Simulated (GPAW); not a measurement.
# CuAu3 (Pm-3m) in GPAW: notebook

The runs below take CuAu3 through relaxation of cell and atoms, with PBEsol.

Program: GPAW 26.7.0. These are calculated values, not measurements. Logs are shortened: lines on timing, memory, paths and dates and some standing lists are left out, and cuts for length are marked. The log counts tension as positive stress, the text compression.

## Step 1: Starting point

It takes space group Pm-3m (No. 221, cubic). Conventional cell: a = 3.980 Å, b = 3.980 Å, c = 3.980 Å, α = 90.00°, β = 90.00°, γ = 90.00°. Au (site symmetry 4/mmm) has 8 Au at 2.81 Å and 4 Cu at 2.81 Å as nearest neighbours. Cu (site symmetry m-3m) has 12 Au at 2.81 Å as nearest neighbours.

## Step 2: Relaxation of cell and atoms, PBEsol

run.py

```python
from ase import Atoms
from ase.filters import FrechetCellFilter
from ase.io import write
from ase.optimize import BFGS
from gpaw import GPAW, PW, setup_paths

setup_paths.insert(0, '.')

atoms = Atoms(['Au', 'Au', 'Au', 'Cu'],
              cell=[[3.98, 0.0, 0.0],
                    [0.0, 3.98, 0.0],
                    [0.0, 0.0, 3.98]],
              scaled_positions=[[0.5, 0.5, 0.0],
                                [0.5, 0.0, 0.5],
                                [0.0, 0.5, 0.5],
                                [0.0, 0.0, 0.0]],
              pbc=True)

calc = GPAW(mode=PW(600),
            xc='PBEsol',
            kpts={'size': (7, 7, 7), 'gamma': True},
            occupations={'name': 'fermi-dirac', 'width': 0.05},
            nbands=42,
            convergence={'density': 1e-05, 'forces': 0.0001},
            maxiter=150,
            txt='gpaw.txt')
atoms.calc = calc
opt = BFGS(FrechetCellFilter(atoms), trajectory='relax.traj', logfile='-')
done = opt.run(fmax=0.02, steps=60)
calc.write('gs.gpw')
write('result.traj', atoms)
print('Converged:', done)
print('Cell:', atoms.cell.cellpar().round(4))
print('Volume:', round(atoms.get_volume(), 4))
print(atoms.get_scaled_positions().round(5))
```

Potentials or basis: PAW data sets generated in the run's folder for this functional, pw.

Run with:

```bash
> gpaw-setup -f PBEsol Au Cu
> OMP_NUM_THREADS=1 python run.py
```

gpaw.txt:

```text
__  _  _
 | _ |_)|_||  |
 |__||  | ||/\| - 26.7.0

Input parameters:
  mode=PW(ecut=600.0),
  convergence={'density': 1e-05, 'forces': 0.0001},
  kpts=MonkhorstPack(size=(7, 7, 7), gamma=True),
  maxiter=150,
  nbands=42,
  occupations=Occupations(name='fermi-dirac', width=0.05),
  xc=XC(name='PBEsol')

Diagonalizing LCAO Hamiltonian
Converting LCAO to pw mode
   .---------.
  /|         |
 * |         |
 |Au         |
 | |         |
 | .--Au-----.
 |/    Au   /
 Cu--------*

Atoms  # Å, Bohr magnetons
|   | symbol |        x |        y |        z |    initial magnetic moments |
|---|--------|----------|----------|----------|-----------------------------|
| 0 |     Au | 1.990000 | 1.990000 | 0.000000 | ( 0.0000,  0.0000,  0.0000) |
| 1 |     Au | 1.990000 | 0.000000 | 1.990000 | ( 0.0000,  0.0000,  0.0000) |
| 2 |     Au | 0.000000 | 1.990000 | 1.990000 | ( 0.0000,  0.0000,  0.0000) |
| 3 |     Cu | 0.000000 | 0.000000 | 0.000000 | ( 0.0000,  0.0000,  0.0000) |

Unit cell  # Å
| periodic |        x |        y |        z |  lengths |    angles |
|----------|----------|----------|----------|----------|-----------|
|      yes | 3.980000 | 0.000000 | 0.000000 | 3.980000 | 90.000000 |
|      yes | 0.000000 | 3.980000 | 0.000000 | 3.980000 | 90.000000 |
|      yes | 0.000000 | 0.000000 | 3.980000 | 3.980000 | 90.000000 |

Number of symmetries: 48
Symmetry operations  # r_c * U_cc + t_c -> r_c
|    | kind |            matrix            |
|----|------|------------------------------|
|  0 |  E   |  1, 0, 0,  0, 1, 0,  0, 0, 1 |
|  1 |  σ   |  1, 0, 0,  0, 1, 0,  0, 0,-1 |
|  2 |  σ   |  1, 0, 0,  0, 0, 1,  0, 1, 0 |
|  3 |  C4  |  1, 0, 0,  0, 0, 1,  0,-1, 0 |
|  4 |  C4  |  1, 0, 0,  0, 0,-1,  0, 1, 0 |
|  5 |  σ   |  1, 0, 0,  0, 0,-1,  0,-1, 0 |
|  6 |  σ   |  1, 0, 0,  0,-1, 0,  0, 0, 1 |
|  7 |  C2  |  1, 0, 0,  0,-1, 0,  0, 0,-1 |
|  8 |  σ   |  0, 1, 0,  1, 0, 0,  0, 0, 1 |
|  9 |  C2  |  0, 1, 0,  1, 0, 0,  0, 0,-1 |
| 10 |  C3  |  0, 1, 0,  0, 0, 1,  1, 0, 0 |
| 11 |  S6  |  0, 1, 0,  0, 0, 1, -1, 0, 0 |
| 12 |  S6  |  0, 1, 0,  0, 0,-1,  1, 0, 0 |
| 13 |  C3  |  0, 1, 0,  0, 0,-1, -1, 0, 0 |
| 14 |  C4  |  0, 1, 0, -1, 0, 0,  0, 0, 1 |
| 15 |  S4  |  0, 1, 0, -1, 0, 0,  0, 0,-1 |
| 16 |  C3  |  0, 0, 1,  1, 0, 0,  0, 1, 0 |
| 17 |  S6  |  0, 0, 1,  1, 0, 0,  0,-1, 0 |
| 18 |  σ   |  0, 0, 1,  0, 1, 0,  1, 0, 0 |
| 19 |  C4  |  0, 0, 1,  0, 1, 0, -1, 0, 0 |
| 20 |  C2  |  0, 0, 1,  0,-1, 0,  1, 0, 0 |
| 21 |  S4  |  0, 0, 1,  0,-1, 0, -1, 0, 0 |
| 22 |  S6  |  0, 0, 1, -1, 0, 0,  0, 1, 0 |
| 23 |  C3  |  0, 0, 1, -1, 0, 0,  0,-1, 0 |
| 24 |  S6  |  0, 0,-1,  1, 0, 0,  0, 1, 0 |
| 25 |  C3  |  0, 0,-1,  1, 0, 0,  0,-1, 0 |
[... 196 lines left out ...]
|        ... |               |           |
|         13 |         7.859 |     2.000 |
|         14 |         7.859 |     2.000 |
|         15 |         7.970 |     2.000 |
|         16 |         7.970 |     2.000 |
|         17 |         7.970 |     2.000 |
|         18 |         8.067 |     2.000 |
[... 8 lines left out ...]
|         27 |        19.583 |     0.000 |
|         28 |        19.583 |     0.000 |
|        ... |               |           |
|         41 |        30.133 |     0.000 |

No gap
No difference between direct/indirect transitions

Stress tensor  # eV/Ang^3
|         x |         y |         z |
|-----------|-----------|-----------|
| -0.011443 |  0.000000 |  0.000000 |
|  0.000000 | -0.011443 |  0.000000 |
|  0.000000 |  0.000000 | -0.011443 |

Forces  # eV/Ang
|        x |        y |       z |
|----------|----------|---------|
| -0.00000 | -0.00000 | 0.00000 |  # Au   0
|  0.00000 |  0.00000 | 0.00000 |  # Au   1
|  0.00000 |  0.00000 | 0.00000 |  # Au   2
|  0.00000 |  0.00000 | 0.00000 |  # Cu   3

Interpolating wave functions to new cell
   .---------.
  /|         |
 * |         |
 |Au         |
 | |  Au     |
 | .---------.
 |/    Au   /
 Cu--------*

Atoms  # Å, Bohr magnetons
|   | symbol |        x |        y |        z |    initial magnetic moments |
|---|--------|----------|----------|----------|-----------------------------|
| 0 |     Au | 1.991282 | 1.991282 | 0.000000 | ( 0.0000,  0.0000,  0.0000) |
| 1 |     Au | 1.991282 | 0.000000 | 1.991282 | ( 0.0000,  0.0000,  0.0000) |
| 2 |     Au | 0.000000 | 1.991282 | 1.991282 | ( 0.0000,  0.0000,  0.0000) |
| 3 |     Cu | 0.000000 | 0.000000 | 0.000000 | ( 0.0000,  0.0000,  0.0000) |

Unit cell  # Å
| periodic |        x |        y |        z |  lengths |    angles |
|----------|----------|----------|----------|----------|-----------|
|      yes | 3.982565 | 0.000000 | 0.000000 | 3.982565 | 90.000000 |
|      yes | 0.000000 | 3.982565 | 0.000000 | 3.982565 | 90.000000 |
|      yes | 0.000000 | 0.000000 | 3.982565 | 3.982565 | 90.000000 |

Number of symmetries: 48
Symmetry operations  # r_c * U_cc + t_c -> r_c
|    | kind |            matrix            |
|----|------|------------------------------|
|  0 |  E   |  1, 0, 0,  0, 1, 0,  0, 0, 1 |
|  1 |  σ   |  1, 0, 0,  0, 1, 0,  0, 0,-1 |
|  2 |  σ   |  1, 0, 0,  0, 0, 1,  0, 1, 0 |
|  3 |  C4  |  1, 0, 0,  0, 0, 1,  0,-1, 0 |
|  4 |  C4  |  1, 0, 0,  0, 0,-1,  0, 1, 0 |
|  5 |  σ   |  1, 0, 0,  0, 0,-1,  0,-1, 0 |
|  6 |  σ   |  1, 0, 0,  0,-1, 0,  0, 0, 1 |
|  7 |  C2  |  1, 0, 0,  0,-1, 0,  0, 0,-1 |
|  8 |  σ   |  0, 1, 0,  1, 0, 0,  0, 0, 1 |
|  9 |  C2  |  0, 1, 0,  1, 0, 0,  0, 0,-1 |
| 10 |  C3  |  0, 1, 0,  0, 0, 1,  1, 0, 0 |
| 11 |  S6  |  0, 1, 0,  0, 0, 1, -1, 0, 0 |
| 12 |  S6  |  0, 1, 0,  0, 0,-1,  1, 0, 0 |
| 13 |  C3  |  0, 1, 0,  0, 0,-1, -1, 0, 0 |
| 14 |  C4  |  0, 1, 0, -1, 0, 0,  0, 0, 1 |
| 15 |  S4  |  0, 1, 0, -1, 0, 0,  0, 0,-1 |
| 16 |  C3  |  0, 0, 1,  1, 0, 0,  0, 1, 0 |
| 17 |  S6  |  0, 0, 1,  1, 0, 0,  0,-1, 0 |
| 18 |  σ   |  0, 0, 1,  0, 1, 0,  1, 0, 0 |
| 19 |  C4  |  0, 0, 1,  0, 1, 0, -1, 0, 0 |
| 20 |  C2  |  0, 0, 1,  0,-1, 0,  1, 0, 0 |
| 21 |  S4  |  0, 0, 1,  0,-1, 0, -1, 0, 0 |
| 22 |  S6  |  0, 0, 1, -1, 0, 0,  0, 1, 0 |
| 23 |  C3  |  0, 0, 1, -1, 0, 0,  0,-1, 0 |
| 24 |  S6  |  0, 0,-1,  1, 0, 0,  0, 1, 0 |
| 25 |  C3  |  0, 0,-1,  1, 0, 0,  0,-1, 0 |
[... 192 lines left out ...]
|        ... |               |           |
|         13 |         7.830 |     2.000 |
|         14 |         7.830 |     2.000 |
|         15 |         7.937 |     2.000 |
|         16 |         7.937 |     2.000 |
|         17 |         7.937 |     2.000 |
|         18 |         8.036 |     2.000 |
[... 8 lines left out ...]
|         27 |        19.544 |     0.000 |
|         28 |        19.544 |     0.000 |
|        ... |               |           |
|         41 |        30.084 |     0.000 |

No gap
No difference between direct/indirect transitions

Stress tensor  # eV/Ang^3
|         x |         y |         z |
|-----------|-----------|-----------|
| -0.009250 |  0.000000 |  0.000000 |
|  0.000000 | -0.009250 |  0.000000 |
|  0.000000 |  0.000000 | -0.009250 |

Forces  # eV/Ang
|        x |        y |        z |
|----------|----------|----------|
|  0.00000 |  0.00000 | -0.00000 |  # Au   0
|  0.00000 | -0.00000 |  0.00000 |  # Au   1
| -0.00000 |  0.00000 |  0.00000 |  # Au   2
| -0.00000 | -0.00000 | -0.00000 |  # Cu   3

Interpolating wave functions to new cell

         Au
            Au
              Au
       Cu

Atoms  # Å, Bohr magnetons
|   | symbol |         x |         y |         z |    initial magnetic moments |
|---|--------|-----------|-----------|-----------|-----------------------------|
| 0 |     Au |  1.996754 |  1.996754 |  0.000000 | ( 0.0000,  0.0000,  0.0000) |
| 1 |     Au |  1.996754 |  0.000000 |  1.996754 | ( 0.0000,  0.0000,  0.0000) |
| 2 |     Au |  0.000000 |  1.996754 |  1.996754 | ( 0.0000,  0.0000,  0.0000) |
| 3 |     Cu | -0.000000 | -0.000000 | -0.000000 | ( 0.0000,  0.0000,  0.0000) |

Unit cell  # Å
| periodic |        x |        y |        z |  lengths |    angles |
|----------|----------|----------|----------|----------|-----------|
|      yes | 3.993508 | 0.000000 | 0.000000 | 3.993508 | 90.000000 |
|      yes | 0.000000 | 3.993508 | 0.000000 | 3.993508 | 90.000000 |
|      yes | 0.000000 | 0.000000 | 3.993508 | 3.993508 | 90.000000 |

Number of symmetries: 48
Symmetry operations  # r_c * U_cc + t_c -> r_c
|    | kind |            matrix            |
|----|------|------------------------------|
|  0 |  E   |  1, 0, 0,  0, 1, 0,  0, 0, 1 |
|  1 |  σ   |  1, 0, 0,  0, 1, 0,  0, 0,-1 |
|  2 |  σ   |  1, 0, 0,  0, 0, 1,  0, 1, 0 |
|  3 |  C4  |  1, 0, 0,  0, 0, 1,  0,-1, 0 |
|  4 |  C4  |  1, 0, 0,  0, 0,-1,  0, 1, 0 |
|  5 |  σ   |  1, 0, 0,  0, 0,-1,  0,-1, 0 |
|  6 |  σ   |  1, 0, 0,  0,-1, 0,  0, 0, 1 |
|  7 |  C2  |  1, 0, 0,  0,-1, 0,  0, 0,-1 |
|  8 |  σ   |  0, 1, 0,  1, 0, 0,  0, 0, 1 |
|  9 |  C2  |  0, 1, 0,  1, 0, 0,  0, 0,-1 |
| 10 |  C3  |  0, 1, 0,  0, 0, 1,  1, 0, 0 |
| 11 |  S6  |  0, 1, 0,  0, 0, 1, -1, 0, 0 |
| 12 |  S6  |  0, 1, 0,  0, 0,-1,  1, 0, 0 |
| 13 |  C3  |  0, 1, 0,  0, 0,-1, -1, 0, 0 |
| 14 |  C4  |  0, 1, 0, -1, 0, 0,  0, 0, 1 |
| 15 |  S4  |  0, 1, 0, -1, 0, 0,  0, 0,-1 |
| 16 |  C3  |  0, 0, 1,  1, 0, 0,  0, 1, 0 |
| 17 |  S6  |  0, 0, 1,  1, 0, 0,  0,-1, 0 |
| 18 |  σ   |  0, 0, 1,  0, 1, 0,  1, 0, 0 |
| 19 |  C4  |  0, 0, 1,  0, 1, 0, -1, 0, 0 |
| 20 |  C2  |  0, 0, 1,  0,-1, 0,  1, 0, 0 |
| 21 |  S4  |  0, 0, 1,  0,-1, 0, -1, 0, 0 |
| 22 |  S6  |  0, 0, 1, -1, 0, 0,  0, 1, 0 |
| 23 |  C3  |  0, 0, 1, -1, 0, 0,  0,-1, 0 |
| 24 |  S6  |  0, 0,-1,  1, 0, 0,  0, 1, 0 |
| 25 |  C3  |  0, 0,-1,  1, 0, 0,  0,-1, 0 |
[... 193 lines left out ...]
|        ... |               |           |
|         13 |         7.705 |     2.000 |
|         14 |         7.705 |     2.000 |
|         15 |         7.799 |     2.000 |
|         16 |         7.799 |     2.000 |
|         17 |         7.799 |     2.000 |
|         18 |         7.909 |     2.000 |
[... 8 lines left out ...]
|         27 |        19.381 |     0.000 |
|         28 |        19.381 |     0.000 |
|        ... |               |           |
|         41 |        29.875 |     0.000 |

No gap
No difference between direct/indirect transitions

Stress tensor  # eV/Ang^3
|         x |         y |         z |
|-----------|-----------|-----------|
| -0.000179 |  0.000000 |  0.000000 |
|  0.000000 | -0.000179 |  0.000000 |
|  0.000000 |  0.000000 | -0.000179 |

Forces  # eV/Ang
|        x |        y |        z |
|----------|----------|----------|
| -0.00000 | -0.00000 |  0.00000 |  # Au   0
| -0.00000 |  0.00000 | -0.00000 |  # Au   1
|  0.00000 | -0.00000 | -0.00000 |  # Au   2
| -0.00000 | -0.00000 | -0.00000 |  # Cu   3

# Writing to gs.gpw (mode='')
```

Run time: 60 s. Hardware: 1 thread of Intel Xeon Platinum 8488C (Sapphire Rapids), shared host; peak memory 0.24 GiB.

What came out:

```
Free energy                            : -15.8153 eV
Relaxed volume                         : 15.92 Å³/atom
Relaxed cell                           : a = 3.994 Å, b = 3.994 Å, c = 3.994 Å, α = 90.00°, β = 90.00°, γ = 90.00°
Space group after relaxing (to 0.05 Å) : Pm-3m (No. 221)
Energy gained by relaxing              : 1.0 meV/atom
Ionic steps                            : 3
Pressure after relaxing                : 0.0 GPa
Band gap on the k mesh                 : none (metal or under the smearing width)
```

Step by step:
| step | energy change (eV) | largest force (eV/Å) | pressure (GPa) | volume (Å³) |
| --- | --- | --- | --- | --- |
| 1 | 0.0000 | 0.0000 | 1.83 | 63.04 |
| 2 | -0.0013 | 0.0000 | 1.48 | 63.17 |
| 3 | -0.0039 | 0.0000 | 0.03 | 63.69 |

Final structure:
```
Au Cu
1.0
     3.99351    0.00000    0.00000
     0.00000    3.99351    0.00000
     0.00000    0.00000    3.99351
Au Cu
3 1
Cartesian
  1.9968 1.9968 0.0000
  1.9968 0.0000 1.9968
  0.0000 1.9968 1.9968
  0.0000 0.0000 0.0000
```

Caveat: with these Cu and Au data sets, volumes or pressures lay over 1.5 % or 2 GPa off other programs in two to four cells of ten; the real-space grid changes only in steps as the cell moves.

(Part 1 of 2 ends here.)
